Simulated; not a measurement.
## Equation of state of ScCd

```
Sc Cd
1.0
     3.52626    0.00000    0.00000
     0.00000    3.52626    0.00000
     0.00000    0.00000    3.52626
Sc Cd
1 1
Direct
  0.50000 0.50000 0.50000
  0.00000 0.00000 0.00000
```

The cell is the one relaxed in the Materials Project (mp-1211), not relaxed further here; entries there can be hypothetical.

Spin polarisation is left out, and whether a magnetic state lies lower isn't shown here.

All numbers are computed: DFT, r2SCAN, all-electron LAPW, scalar-relativistic; DFT, r2SCAN, PAW with the program's default frozen-core files, scalar-relativistic.

For LAPW: a Γ-centred 9×9×9 k mesh, Fermi–Dirac smearing of 0.05 eV, basis error target 0.5 meV/atom, no spin polarisation. PAW takes a cutoff of 500 eV at this cell (files made with PBE, cores remade for this functional). The runs share mesh, smearing and spin set-up. Plane-wave (PAW) pressures include the program's estimate of the Pulay term.

The cell above is scaled evenly, with fractional coordinates and shape held.

(1) Estimate the equilibrium volume and bulk modulus that all-electron LAPW gives for this fixed shape.

Results:

(1) V0 = 21.85 Å³/atom, B0 = 73 GPa, B0′ = 4.4, from a third-order Birch–Murnaghan fit to these pressures:
```
V/V(cell)  V (Å³/atom)  P, LAPW (GPa)  P, PAW (GPa)  free energy over the lowest listed, PAW (meV/atom)
   0.9500       20.827           3.91          3.89                                                11.8
   0.9750       21.375           1.70          1.68                                                 2.4
   1.0000       21.924          -0.23         -0.24                                                 0.0
   1.0250       22.472          -1.91         -1.93                                                 3.8
   1.0500       23.020          -3.38         -3.39                                                12.9
```

Run times: 10 timed runs behind this (inputs of 2 atoms) took 2.5 to 6.9 s of wall time each (median 3.9 s), on one thread (processor not recorded). The program was a development build.
